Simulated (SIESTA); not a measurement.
SrC2 under changes of volume

One of the cells (19.470 Å³/atom); the others are scaled copies at fixed shape and fractional positions:

```
Sr C
1.0
    -2.07077    2.07077    3.40540
     2.07077   -2.07077    3.40540
     2.07077    2.07077   -3.40540
Sr C
1 2
Direct
  0.00000 0.00000 0.00000
  0.58800 0.58800 0.00000
  0.41200 0.41200 0.00000
```

| Item | Value |
| --- | --- |
| Program | SIESTA 5.4.2 |
| Functional | PBEsol |
| Potentials or basis | PseudoDojo 0.4 standard (PBEsol files) |
| Basis | DZP (energy shift 0.003 Ry; two zetas on semicore shells; d shell added on Sr) |
| Grid cutoff | 500 Ry |
| Energy shift | 0.003 Ry |
| k mesh | 9 × 9 × 9 |
| Occupations | fermi-dirac, width 0.05 eV |
| Spin | no spin polarisation |

```csv
volume (Å³/atom),energy over the lowest point (meV/atom),pressure (GPa),gap on the mesh (eV),largest force (eV/Å)
17.943,140.03,16.6,1.77,13.976
18.325,103.68,14.0,1.80,12.852
18.707,?,?,?,?
19.470,27.69,7.6,1.89,9.832
19.852,11.82,5.8,1.92,8.929
20.234,0.00,4.2,1.94,8.073
```

Problem. What does the run at 18.707 Å³/atom give?

Solution. Energy over the lowest point 73.17 meV/atom; pressure 11.6 GPa; gap on the mesh 1.84 eV; largest force 11.791 eV/Å.

Worked out: A Birch-Murnaghan fit of order 3 (a polynomial in V^(-2/3)) to the other rows has no minimum within the range. It gives 73.16 meV/atom at 18.707 Å³/atom, against the run's 73.17, and -dE/dV = 11.6 GPa, against 11.6. A straight line through the other rows of the gap, of slope 1.44 eV per unit of ln V, gives 1.83 eV, against the run's 1.84.

Energies are extrapolated to zero smearing.

Caveats: an odd mesh through Γ misses points on the zone boundary, where band edges often lie; the basis of atomic orbitals isn't converged, which shifts pressures, moduli and gaps; forces of over 1 eV/Å show positions far from the minimum, so gaps and moduli don't describe the material at rest. Spin-orbit coupling on Sr is left out.

Cost: 6 timed runs behind this (PBEsol single point; inputs of 3 atoms) needed 29 to 33 s of wall time each (median 31 s), on one thread of Arm Neoverse V2. Launch command of the longest: `siesta SrC2.fdf > SrC2.out 2>&1`. The hosts were shared, so the times are rough.
